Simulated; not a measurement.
## Zr₂AlC: stable or not

It was relaxed at this level from a Materials Project cell.

Computed with DFT PBE, scalar-relativistic, plane waves, PAW. Settings of the last relaxation (8-atom cell): 420 eV, 12×12×4 k points, Gaussian smearing of 0.10 eV, no spin polarisation.

```
CELL_PARAMETERS angstrom
3.32024 0.00000 0.00000
-1.66012 2.87542 0.00000
0.00000 0.00000 14.61193
ATOMIC_POSITIONS crystal
Zr 0.33333 0.66667 0.08639
Zr 0.66667 0.33333 0.58639
Zr 0.66667 0.33333 0.91361
Zr 0.33333 0.66667 0.41361
Al 0.33333 0.66667 0.75000
Al 0.66667 0.33333 0.25000
C 0.00000 0.00000 0.00000
C 0.00000 0.00000 0.50000
```

Formation energies are uncorrected and refer to the elements' standard structures at the same level.

Q: These tests were run: energy against the elements; random kick, then relaxation without symmetry; phonons at Γ; elastic tensor. What do they show?

A:

```
                                         test                       result
                  energy against the elements                −0.67 eV/atom
random kick, then relaxation without symmetry                      returns
                                 phonons at Γ  lowest optical mode 66 cm⁻¹
                               elastic tensor      least eigenvalue 87 GPa
```

It fails none of these tests. Competing phases weren't compared here. Phonons away from Γ weren't computed.

The reference form of C is held partly by dispersion forces, which this level lacks. The kick test ran on a coarse mesh. The run for the phonons used a 12×12×4 k mesh and Fermi–Dirac smearing of 0.15 eV. The run for the elastic tensor used a 12×12×4 k mesh and Fermi–Dirac smearing of 0.15 eV.

Wall times, where recorded: PBE single point (2 runs, 8 atoms), 1.9 to 7 s each; PBE cell relaxation (8 atoms), 34 s; PBE phonon run, 4.4 min; PBE elastic-constant run (8 atoms), 7.5 min. They ran on one thread of AMD EPYC 9R45 (Zen 5). Launch command: `dft run input.yaml --threads 1 --pin off --max-ram 2560MiB --backend cpu --events-out ev --progress --plain --runs-dir out`. The times give a sense of scale, and aren't a controlled comparison. The hosts were shared, and the program was a development build.
